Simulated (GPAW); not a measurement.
# Cu (Fm-3m) in GPAW: further runs

The runs below take Cu through equation of state, band structure, with PBE+D3(BJ), PBE, M06-L.

Program: GPAW 26.7.0. These are calculated values, not measurements. Logs are shortened: lines on timing, memory, paths and dates and some standing lists are left out, and cuts for length are marked. The log counts tension as positive stress, the text compression.

## Step 1: The crystal as given

Symmetry: Fm-3m, No. 225, cubic system. Conventional cell: a = 3.615 Å, b = 3.615 Å, c = 3.615 Å, α = 90.00°, β = 90.00°, γ = 90.00°. Cu (site symmetry m-3m) has 12 Cu at 2.56 Å as nearest neighbours.

## Step 2: Equation of state, PBE+D3(BJ)

File run.py:

```python
import spglib
from ase import Atoms
from ase.calculators.mixing import SumCalculator
from ase.eos import EquationOfState
from ase.io import Trajectory, read
from ase.units import GPa
from dftd3.ase import DFTD3
from gpaw import GPAW, PW

atoms = read('Cu.cif')
cell, positions, numbers = spglib.find_primitive(
    (atoms.cell[:], atoms.get_scaled_positions(), atoms.numbers), symprec=1e-4)
atoms = Atoms(numbers, cell=cell, scaled_positions=positions, pbc=True)

traj = Trajectory('eos.traj', 'w')
volumes, energies = [], []
for x in [0.94, 0.96, 0.98, 1.0, 1.02, 1.04, 1.06]:
    a = atoms.copy()
    a.set_cell(atoms.cell * x**(1 / 3), scale_atoms=True)
    calc = GPAW(mode=PW(600),
                xc='PBE',
                kpts={'size': (13, 13, 13), 'gamma': True},
                occupations={'name': 'fermi-dirac', 'width': 0.05},
                nbands=14,
                convergence={'density': 1e-05, 'energy': 1e-05},
                maxiter=150,
                txt=f'eos-{x:.2f}.txt')
    a.calc = SumCalculator([calc, DFTD3(method='pbe', damping='d3bj')])
    energies.append(a.get_potential_energy())
    volumes.append(a.get_volume())
    p = -a.get_stress()[:3].mean() / GPa
    calc.write(f'eos-{x:.2f}.gpw')
    traj.write(a)
    print(f'{x:.2f} {volumes[-1]:10.4f} A^3 {energies[-1]:14.6f} eV {p:9.3f} GPa', flush=True)

v0, e0, B = EquationOfState(volumes, energies, eos='birchmurnaghan').fit()
print(f'V0 = {v0:.4f} A^3, E0 = {e0:.6f} eV, B0 = {B / GPa:.2f} GPa')
```

File Cu.cif:

```cif
data_Cu
_cell_length_a 3.61500000
_cell_length_b 3.61500000
_cell_length_c 3.61500000
_cell_angle_alpha 90.00000000
_cell_angle_beta 90.00000000
_cell_angle_gamma 90.00000000
_space_group_name_H-M_alt 'Fm-3m'
_space_group_name_Hall '-F 4 2 3'
_space_group_IT_number 225
loop_
_space_group_symop_operation_xyz
'x,y,z'
'-x,-y,-z'
'-y,x,z'
'y,-x,-z'
'-x,-y,z'
'x,y,-z'
'y,-x,z'
'-y,x,-z'
'x,-y,-z'
'-x,y,z'
'-y,-x,-z'
'y,x,z'
'-x,y,-z'
'x,-y,z'
'y,x,-z'
'-y,-x,z'
'z,x,y'
'-z,-x,-y'
'z,-y,x'
'-z,y,-x'
'z,-x,-y'
'-z,x,y'
'z,y,-x'
'-z,-y,x'
'-z,x,-y'
'z,-x,y'
'-z,-y,-x'
'z,y,x'
'-z,-x,y'
'z,x,-y'
'-z,y,x'
'z,-y,-x'
'y,z,x'
'-y,-z,-x'
'x,z,-y'
'-x,-z,y'
'-y,z,-x'
'y,-z,x'
'-x,z,y'
'x,-z,-y'
'-y,-z,x'
'y,z,-x'
'-x,-z,-y'
'x,z,y'
'y,-z,-x'
'-y,z,x'
'x,-z,y'
'-x,z,-y'
'x,y+1/2,z+1/2'
'-x,-y+1/2,-z+1/2'
'-y,x+1/2,z+1/2'
[... 62 lines left out ...]
'-z+1/2,-x,-y+1/2'
'z+1/2,-y,x+1/2'
'-z+1/2,y,-x+1/2'
'z+1/2,-x,-y+1/2'
'-z+1/2,x,y+1/2'
'z+1/2,y,-x+1/2'
'-z+1/2,-y,x+1/2'
'-z+1/2,x,-y+1/2'
'z+1/2,-x,y+1/2'
'-z+1/2,-y,-x+1/2'
'z+1/2,y,x+1/2'
'-z+1/2,-x,y+1/2'
'z+1/2,x,-y+1/2'
'-z+1/2,y,x+1/2'
'z+1/2,-y,-x+1/2'
'y+1/2,z,x+1/2'
'-y+1/2,-z,-x+1/2'
'x+1/2,z,-y+1/2'
'-x+1/2,-z,y+1/2'
'-y+1/2,z,-x+1/2'
'y+1/2,-z,x+1/2'
'-x+1/2,z,y+1/2'
'x+1/2,-z,-y+1/2'
'-y+1/2,-z,x+1/2'
'y+1/2,z,-x+1/2'
'-x+1/2,-z,-y+1/2'
'x+1/2,z,y+1/2'
'y+1/2,-z,-x+1/2'
'-y+1/2,z,x+1/2'
'x+1/2,-z,y+1/2'
'-x+1/2,z,-y+1/2'
'x+1/2,y+1/2,z'
'-x+1/2,-y+1/2,-z'
'-y+1/2,x+1/2,z'
'y+1/2,-x+1/2,-z'
'-x+1/2,-y+1/2,z'
'x+1/2,y+1/2,-z'
'y+1/2,-x+1/2,z'
'-y+1/2,x+1/2,-z'
'x+1/2,-y+1/2,-z'
'-x+1/2,y+1/2,z'
'-y+1/2,-x+1/2,-z'
'y+1/2,x+1/2,z'
'-x+1/2,y+1/2,-z'
'x+1/2,-y+1/2,z'
'y+1/2,x+1/2,-z'
'-y+1/2,-x+1/2,z'
'z+1/2,x+1/2,y'
'-z+1/2,-x+1/2,-y'
'z+1/2,-y+1/2,x'
'-z+1/2,y+1/2,-x'
'z+1/2,-x+1/2,-y'
'-z+1/2,x+1/2,y'
'z+1/2,y+1/2,-x'
'-z+1/2,-y+1/2,x'
'-z+1/2,x+1/2,-y'
'z+1/2,-x+1/2,y'
'-z+1/2,-y+1/2,-x'
'z+1/2,y+1/2,x'
'-z+1/2,-x+1/2,y'
'z+1/2,x+1/2,-y'
'-z+1/2,y+1/2,x'
'z+1/2,-y+1/2,-x'
'y+1/2,z+1/2,x'
'-y+1/2,-z+1/2,-x'
'x+1/2,z+1/2,-y'
'-x+1/2,-z+1/2,y'
'-y+1/2,z+1/2,-x'
'y+1/2,-z+1/2,x'
'-x+1/2,z+1/2,y'
'x+1/2,-z+1/2,-y'
'-y+1/2,-z+1/2,x'
'y+1/2,z+1/2,-x'
'-x+1/2,-z+1/2,-y'
'x+1/2,z+1/2,y'
'y+1/2,-z+1/2,-x'
'-y+1/2,z+1/2,x'
'x+1/2,-z+1/2,y'
'-x+1/2,z+1/2,-y'
loop_
_atom_site_label
_atom_site_type_symbol
_atom_site_symmetry_multiplicity
_atom_site_Wyckoff_symbol
_atom_site_fract_x
_atom_site_fract_y
_atom_site_fract_z
_atom_site_occupancy
Cu1 Cu 4 a 0.0000000000 0.0000000000 0.0000000000 1
```

Potentials or basis: GPAW PAW data sets (gpaw-data 1.2.1), pw.

Launch:

```bash
OMP_NUM_THREADS=1 python run.py
```

The log of the run:

```text
__  _  _
 | _ |_)|_||  |
 |__||  | ||/\| - 26.7.0

Input parameters:
  mode=PW(ecut=600.0),
  convergence={'density': 1e-05, 'energy': 1e-05},
  kpts=MonkhorstPack(size=(13, 13, 13), gamma=True),
  maxiter=150,
  nbands=14,
  occupations=Occupations(name='fermi-dirac', width=0.05),
  xc=XC(name='PBE')

Diagonalizing LCAO Hamiltonian
Converting LCAO to pw mode

       Cu

Atoms  # Å, Bohr magnetons
|   | symbol |        x |        y |        z |    initial magnetic moments |
|---|--------|----------|----------|----------|-----------------------------|
| 0 |     Cu | 0.000000 | 0.000000 | 0.000000 | ( 0.0000,  0.0000,  0.0000) |

Unit cell  # Å
| periodic |        x |        y |        z |  lengths |    angles |
|----------|----------|----------|----------|----------|-----------|
|      yes | 0.000000 | 1.770602 | 1.770602 | 2.504009 | 60.000000 |
|      yes | 1.770602 | 0.000000 | 1.770602 | 2.504009 | 60.000000 |
|      yes | 1.770602 | 1.770602 | 0.000000 | 2.504009 | 60.000000 |

Number of symmetries: 48
Symmetry operations  # r_c * U_cc + t_c -> r_c
|    | kind |            matrix            |
|----|------|------------------------------|
|  0 |  σ   |  1, 0, 0,  1, 0,-1,  1,-1, 0 |
|  1 |  C2  |  1, 0, 0,  1,-1, 0,  1, 0,-1 |
|  2 |  E   |  1, 0, 0,  0, 1, 0,  0, 0, 1 |
|  3 |  σ   |  1, 0, 0,  0, 0, 1,  0, 1, 0 |
|  4 |  C4  |  1, 0,-1,  1, 0, 0,  1,-1, 0 |
|  5 |  S6  |  1, 0,-1,  1,-1, 0,  1, 0, 0 |
|  6 |  σ   |  1, 0,-1,  0, 1,-1,  0, 0,-1 |
|  7 |  C3  |  1, 0,-1,  0, 0,-1,  0, 1,-1 |
|  8 |  S6  |  1,-1, 0,  1, 0, 0,  1, 0,-1 |
|  9 |  C4  |  1,-1, 0,  1, 0,-1,  1, 0, 0 |
| 10 |  C3  |  1,-1, 0,  0,-1, 1,  0,-1, 0 |
| 11 |  σ   |  1,-1, 0,  0,-1, 0,  0,-1, 1 |
| 12 |  σ   |  0, 1, 0,  1, 0, 0,  0, 0, 1 |
| 13 |  C4  |  0, 1, 0,  0, 1,-1, -1, 1, 0 |
| 14 |  C3  |  0, 1, 0,  0, 0, 1,  1, 0, 0 |
| 15 |  S6  |  0, 1, 0, -1, 1, 0,  0, 1,-1 |
| 16 |  C2  |  0, 1,-1,  1, 0,-1,  0, 0,-1 |
| 17 |  σ   |  0, 1,-1,  0, 1, 0, -1, 1, 0 |
| 18 |  S4  |  0, 1,-1,  0, 0,-1,  1, 0,-1 |
| 19 |  C4  |  0, 1,-1, -1, 1, 0,  0, 1, 0 |
| 20 |  C3  |  0, 0, 1,  1, 0, 0,  0, 1, 0 |
| 21 |  σ   |  0, 0, 1,  0, 1, 0,  1, 0, 0 |
| 22 |  S6  |  0, 0, 1,  0,-1, 1, -1, 0, 1 |
| 23 |  C4  |  0, 0, 1, -1, 0, 1,  0,-1, 1 |
| 24 |  S4  |  0, 0,-1,  1, 0,-1,  0, 1,-1 |
| 25 |  C3  |  0, 0,-1,  0, 1,-1,  1, 0,-1 |
| 26 |  C2  |  0, 0,-1,  0,-1, 0, -1, 0, 0 |
| 27 |  S6  |  0, 0,-1, -1, 0, 0,  0,-1, 0 |
| 28 |  S4  |  0,-1, 1,  1,-1, 0,  0,-1, 0 |
| 29 |  C4  |  0,-1, 1,  0, 0, 1, -1, 0, 1 |
| 30 |  C2  |  0,-1, 1,  0,-1, 0,  1,-1, 0 |
| 31 |  σ   |  0,-1, 1, -1, 0, 1,  0, 0, 1 |
| 32 |  C3  |  0,-1, 0,  1,-1, 0,  0,-1, 1 |
| 33 |  S6  |  0,-1, 0,  0, 0,-1, -1, 0, 0 |
| 34 |  S4  |  0,-1, 0,  0,-1, 1,  1,-1, 0 |
| 35 |  C2  |  0,-1, 0, -1, 0, 0,  0, 0,-1 |
| 36 |  C2  | -1, 1, 0,  0, 1, 0,  0, 1,-1 |
| 37 |  S6  | -1, 1, 0,  0, 1,-1,  0, 1, 0 |
| 38 |  S4  | -1, 1, 0, -1, 0, 1, -1, 0, 0 |
| 39 |  C3  | -1, 1, 0, -1, 0, 0, -1, 0, 1 |
| 40 |  S6  | -1, 0, 1,  0, 0, 1,  0,-1, 1 |
| 41 |  C2  | -1, 0, 1,  0,-1, 1,  0, 0, 1 |
| 42 |  C3  | -1, 0, 1, -1, 1, 0, -1, 0, 0 |
| 43 |  S4  | -1, 0, 1, -1, 0, 0, -1, 1, 0 |
| 44 |  C2  | -1, 0, 0,  0, 0,-1,  0,-1, 0 |
| 45 |  i   | -1, 0, 0,  0,-1, 0,  0, 0,-1 |
| 46 |  σ   | -1, 0, 0, -1, 1, 0, -1, 0, 1 |
| 47 |  C2  | -1, 0, 0, -1, 0, 1, -1, 1, 0 |

BZ-sampling:
  Number of BZ points: 2197
  Number of IBZ points: 84

  Monkhorst-Pack size: [13, 13, 13]
  Monkhorst-Pack shift: [0, 0, 0]

K-points  # in reciprocal-cell coordinates
|     |                                coordinates |     weight |
|-----|--------------------------------------------|------------|
|   0 | (  0.00000000,   0.00000000,   0.00000000) | 0.00045517 |
|   1 | (  0.07692308,   0.07692308,   0.00000000) | 0.00273100 |
|   2 | (  0.07692308,   0.07692308,   0.07692308) | 0.00364133 |
|   3 | (  0.15384615,   0.07692308,   0.07692308) | 0.00546199 |
|   4 | (  0.15384615,   0.15384615,   0.00000000) | 0.00273100 |
|   5 | (  0.15384615,   0.15384615,   0.07692308) | 0.01092399 |
|   6 | (  0.15384615,   0.15384615,   0.15384615) | 0.00364133 |
|   7 | (  0.23076923,   0.15384615,   0.07692308) | 0.01092399 |
|   8 | (  0.23076923,   0.15384615,   0.15384615) | 0.01092399 |
|   9 | (  0.23076923,   0.23076923,   0.00000000) | 0.00273100 |
| ... |                                            |            |
|  83 | (  0.46153846,   0.46153846,   0.46153846) | 0.00364133 |

Plane wave coefficients: 381
Cutoff: 600.0 eV

Spin-components: 1 (collinear spins)
Bands:           14
Projectors:      6
Spin-degeneracy: 2
Datatype:        complex128

Parallelization:
  kpt:    1
  domain: 1
  band:   1

Density:
  Valence electrons: 11.0
  Components: 1
  Grid points: [15 15 15]
  Charge: 0.0  # |e|

Potential:
  Grid points: [15 15 15]

species:
  Cu:
    name:    Copper
    Z:       29.0
    valence: 11
    core:    18
    charge:  0.0  # [|e|]
    compensation charges:
      type: gauss
      rc: 0.33  # [Å]
      lmax: 2
    cutoffs:
      filter: 2.06  # [Å]
      core: 2.43  # [Å]
    projectors
    | kind |    occ | energy [eV] | rcut [Å] |
    |------|--------|-------------|----------|
    |   4s |  1.000 |      -4.609 |    1.164 |
    |   4p |  0.000 |      -0.698 |    1.164 |
    |   3d | 10.000 |      -5.039 |    1.058 |
    |    s |        |      22.603 |    1.164 |
    |    p |        |      26.513 |    1.164 |
    |    d |        |      22.172 |    1.058 |

    Using partial waves for Cu as LCAO basis

Reference energy: -45021.451841  # eV

eigensolver:
  PPCG
  Converge bands: occupied
  niter=2

density mixing:
  MSR1-Mixer
  Pratt-step length: 0.05
  Maximum mixing coefficient: 0.75
  Old densities: 10
  SVD Regularization: 0.005
  Good broyden scale: 1.0
  Trust region scale: 1.0
  Backstep threshold: 4.0
  History deletion threshold: 6.0
  Fourier metric: weight=20.0, sigma=0.015

occupation numbers:
  Fermi-Dirac:
    width: 0.0500  # eV

poisson solver:
  ecut: 4800.0  # eV

xc functional:
  name: PBE with 2 nearest neighbor stencil

convergence criteria:
- Maximum integral of absolute [dens]ity change: 1e-05 electrons / valence electron
- Maximum [total energy] change in last 3 cyles: 1e-05 eV / valence electron
- Maximum integral of absolute [eigenst]ate change: 4e-08 eV^2 / valence electron
maximum number of iterations: 150

SCF iterations
|iter     | |      energy | eigst |  dens |
|---------|-|-------------|-------|-------|
|iter:   1| |   -4.618108 | -0.42 |       |
|iter:   2| |   -4.249698 | -3.00 | -0.89 |
|iter:   3| |   -3.653387 | -1.94 | -0.99 |
|iter:   4| |   -3.642488 | -3.94 | -1.82 |
|iter:   5| |   -3.634982 | -3.40 | -1.96 |
|iter:   6| |   -3.634990 | -6.45 | -3.54 |
|iter:   7| |   -3.634985c| -6.08 | -3.48 |
|iter:   8| |   -3.634985c| -8.71c| -4.42 |
|iter:   9| |   -3.634985c| -8.21c| -5.05c|

Converged in 9 steps
Energy contributions relative to reference atoms: (reference = -45021.451841)

Energy contributions:
  Kinetic:          -9.841364
  Coulomb:           7.698187
  Zero:              0.057826
  External:          0.000000
  Xc:               -1.548273
  Entropy:          -0.002721
  Spinorbit:         0.000000
  ----------------------------
  Free energy:      -3.636345
  Extrapolated:     -3.634985

dipole moment: (-7.734857, -7.734857, -7.734857)  # |e|*Ang

Fermi level: 9.066
Eigenvalues  # (at kpt = [0.000, 0.000, 0.000])
| band index |      eig [eV] | occ [0-2] |
|------------|---------------|-----------|
|          0 |        -0.988 |     2.000 |
|          1 |         5.653 |     2.000 |
|          2 |         5.653 |     2.000 |
|          3 |         5.653 |     2.000 |
|          4 |         6.555 |     2.000 |
|          5 |         6.555 |     2.000 |
|          6 |        32.426 |     0.000 |
|          7 |        35.309 |     0.000 |
|          8 |        35.309 |     0.000 |
|          9 |        35.309 |     0.000 |
|         10 |        37.553 |     0.000 |
|         11 |        37.553 |     0.000 |
|         12 |        37.553 |     0.000 |
|         13 |        41.406 |     0.000 |

No gap
No difference between direct/indirect transitions

Stress tensor  # eV/Ang^3
|         x |         y |         z |
|-----------|-----------|-----------|
| -0.088489 | -0.000000 |  0.000000 |
| -0.000000 | -0.088489 |  0.000000 |
|  0.000000 |  0.000000 | -0.088489 |

# Writing to eos-0.94.gpw (mode='')
```

It took 70 s on 1 thread of Arm Neoverse V1, shared host; peak memory 0.17 GiB.

Results:

```
Equilibrium volume                      : 11.43 Å³/atom
Bulk modulus                            : 164 GPa
Pressure derivative of the bulk modulus : 5.2
```

Energy against volume, from the lowest point:
| volume (Å³/atom) | energy (meV/atom) |
| --- | --- |
| 11.102 | 4.73 |
| 11.338 | 0.00 |
| 11.574 | 0.53 |
| 11.810 | 5.70 |
| 12.047 | 14.92 |
| 12.283 | 27.73 |
| 12.519 | 43.70 |

Caveat: with these Cu and Au data sets, volumes or pressures lay over 1.5 % or 2 GPa off other programs in two to four cells of ten.

(Continued in part 2 of 2.)
